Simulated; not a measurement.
## Epitaxial strain in CuAu3: moduli and critical thickness

These are results of an electronic-structure code, DFT r2SCAN, scalar-relativistic, plane waves, PAW, not measurements. Run with 500 eV cutoff, 14×14×14 k-mesh, Gaussian smearing of 0.10 eV, no spin polarisation.

Reference structure (relaxed):

```
CELL_PARAMETERS angstrom
4.01097 0.00000 0.00000
0.00000 4.01097 0.00000
0.00000 0.00000 4.01097
ATOMIC_POSITIONS crystal
Cu 0.00000 0.00000 0.00000
Au 0.00000 0.50000 0.50000
Au 0.50000 0.00000 0.50000
Au 0.50000 0.50000 0.00000
```

The a-b plane is strained alike in both directions, as on a substrate, while c and the atoms relax within the symmetry that the strain leaves. Stress is positive in compression; energies are free energies at the smearing used, per atom. In a metal the modulus and the response of c depend on the k mesh and the smearing, and in simple metals such as Al they can be off by tens of per cent.

Spin–orbit coupling is left out, which can shift energies with elements as heavy as these.

| strain (%) | c (Å) | σ in plane (GPa) | ΔE (meV/atom) |
| --- | --- | --- | --- |
| -2.0 | 4.1338 | 2.47 | 4.53 |
| +0.0 | 4.0110 | -0.12 | 0.00 |
| +2.0 | 3.8803 | -1.56 | 3.61 |

Task: Get the biaxial modulus twice, from the stresses and from the energies of the innermost pair.

Result: From stress: M = −Δσ/Δε = (2.47 − (-1.56)) / 0.040 = 101 GPa. Two in-plane directions each store σε/2, so the energy density is Mε²: M = (mean ΔE)/(V ε²) = 4.07 meV / (16.132 Å³ × 0.020²) × 0.16022 GPa Å³/meV = 101 GPa. The two agree.

Task: How does c respond, and up to what thickness can a film with 1 % or 2 % misfit stay coherent on a thick substrate?

Result: c answers with ε_c = −1.58 ε. In an isotropic solid that ratio is 2ν/(1 − ν), so ν = r/(2 + r) = 0.44. A film of thickness h stores Mε²h per area, 10.1 mJ/m² per nm at 1 %. The Matthews–Blakeslee balance for pure edge misfit dislocations, h = b/(8πf(1 + ν)) × (ln(h/b) + 1), with b taken as the in-plane vector a = 4.01 Å, solved by iteration, gives 3.5 nm at f = 1 % and 1.1 nm at 2 %. This is an isotropic estimate in which the moduli cancel; the real Burgers vector, glide system, anisotropy and slow kinetics can shift it by a factor of a few, mostly upward.

Wall times with 4 atoms in the input, where recorded: r2SCAN single point, 16 s; r2SCAN cell relaxation (2 runs), 5.2 to 9.7 min each. They ran on one thread of virtual AMD Turin (Zen 5). Launch command: `dft run input.yaml --threads 1 --pin off --max-ram 2560MiB --backend cpu --events-out ev --progress --plain --runs-dir out`. The times give a sense of scale, and aren't a controlled comparison. The hosts were shared, so the times are rough. The program was a development build.
